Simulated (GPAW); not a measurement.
Runs of GPAW 26.7.0 on BaS. The structure is cubic, space group Fm-3m (No. 225). The conventional cell has a = 6.388 Å, b = 6.388 Å, c = 6.388 Å, α = 90.00°, β = 90.00°, γ = 90.00°. Around Ba (site symmetry m-3m) lie 6 S at 3.19 Å. Around S (site symmetry m-3m) lie 6 Ba at 3.19 Å. 

```tsv
task	level	potentials or basis	spin	cell	k mesh	optimizer	fmax	max steps	target pressure	convergence	gap on the mesh (eV)	pressure (GPa)	relaxed volume (Å³/atom)
relaxation of cell and atoms	PBEsol+D4	PAW data sets generated in the run's folder for this functional, pw	off	relaxed to -1 GPa	7 × 7 × 7	LBFGS	0.02 eV/Å	60	-1 GPa	density=1e-05 forces=0.0001	(b)	-1.0	-
band structure	r2SCAN	GPAW PAW data sets (gpaw-data 1.2.1), pw	SOC, no magnetisation	as given	5 × 5 × 5	-	-	-	-	-	2.55	1.2	-
relaxation of cell and atoms	RPBE+D3(BJ)	the program's PAW data sets (release 1.2.1) made for this functional, pw	off	relaxed	7 × 7 × 7	LBFGS	0.02 eV/Å	60	-	density=1e-05 forces=0.0001	1.80	-0.1	26.30
relaxation of cell and atoms	PBEsol+D3(BJ)	PAW data sets generated in the run's folder for this functional, pw	off	relaxed	7 × 7 × 7	LBFGS	0.01 eV/Å	100	-	density=1e-05 forces=0.0001	(a)	0.0	30.94
band structure	r2SCAN	GPAW PAW data sets (gpaw-data 1.2.1), pw	off	as given	7 × 7 × 7	-	-	-	-	-	2.54	1.2	-
```

Alike in all rows: cutoff (eV) 600; smearing fermi-dirac 0.05 eV.

**Question.** Estimate the missing entries.

**Answer.** (a) 1.97; (b) 2.05.

Caveats: spin-orbit coupling is left out, which moves the levels of the heavy elements (some runs); the real-space grid changes only in steps as the cell moves (some runs); an odd mesh through Γ misses points on the zone boundary, where band edges often lie (some runs); the PAW data sets were made with another functional, which shifts forces and pressure a little (some runs); spin-orbit coupling was added after a scalar SCF, so levels and gaps hold it while energy, forces, pressure and moments don't (some runs); this program's spin-orbit splittings come out too wide for heavy elements (some runs); the mesh misses the band edges, which the band path finds closer together (some runs).

A k mesh can miss the band edges, and rows without SOC leave out spin-orbit coupling on Ba.

Runs at the PBE level aren't shown here.

Wall-clock times with 2 atoms in the input: PBEsol+D3(BJ) cell relaxation, 60 s; RPBE+D3(BJ) cell relaxation, 65 s; PBEsol+D4 cell relaxation, 79 s; r2SCAN band structure (2 runs), 3.5 to 4 min each. They ran on one thread of Arm Neoverse V1. The times give a sense of scale, and aren't a controlled comparison. The hosts were shared with other jobs.
